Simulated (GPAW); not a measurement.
**GaSb in GPAW: convergence with convergence criteria**

Crystal: GaSb.

```
Sb Ga
1.0
     4.32052    0.00000    0.00000
    -2.16026    3.74168    0.00000
     0.00000    0.00000    7.13297
Sb Ga
2 2
Direct
  0.33333 0.66667 0.37422
  0.66667 0.33333 0.87422
  0.33333 0.66667 0.00068
  0.66667 0.33333 0.50068
```

Measurements of this composition are mostly on another form, of space group No. 216.

* Program: GPAW 26.7.0
* Task: convergence study
* Functional: PBE
* Potentials or basis: GPAW PAW data sets (gpaw-data 1.2.1)
* Cutoff: 600 eV
* Basis: pw
* k mesh: 5 × 5 × 3
* Occupations: fermi-dirac, width 0.05 eV
* Spin: no spin polarisation

These are the settings of the first run; the series varies convergence criteria, with any setting tied to it.

Hardware: 1 thread of Arm Neoverse V2 (shared host).

**Question.** The values tried are density=0.001 energy=0.01 eigenstates=0.0001, default, density=1e-05 energy=1e-05, density=1e-05 forces=0.0001, density=1e-06 energy=1e-06 eigenstates=1e-10, loosest first. From which on does the largest force stay within 0.005 eV/Å of the tightest run that finished?

**Answer.** From default on.

```tsv
convergence criteria	energy less the tightest run, at zero smearing (meV/atom)	largest force (eV/Å)	SCF cycles	CPU time (s)	peak memory (GiB)
density=0.001 energy=0.01 eigenstates=0.0001	0.00	0.019	7	17	0.2
default	0.00	0.008	9	22	0.2
density=1e-05 energy=1e-05	0.00	0.008	11	26	0.2
density=1e-05 forces=0.0001	0.00	0.008	12	27	0.2
density=1e-06 energy=1e-06 eigenstates=1e-10	0.00	0.008	12	28	0.2
```

Against the tightest run, the energy stays within 1 meV/atom from density=0.001 energy=0.01 eigenstates=0.0001 on. The tightest run that finished is the yardstick and may itself not be fully converged.

Caveat, for the tightest run too: the k mesh is coarse. The run has no spin-orbit coupling, so splittings on Sb are missing.
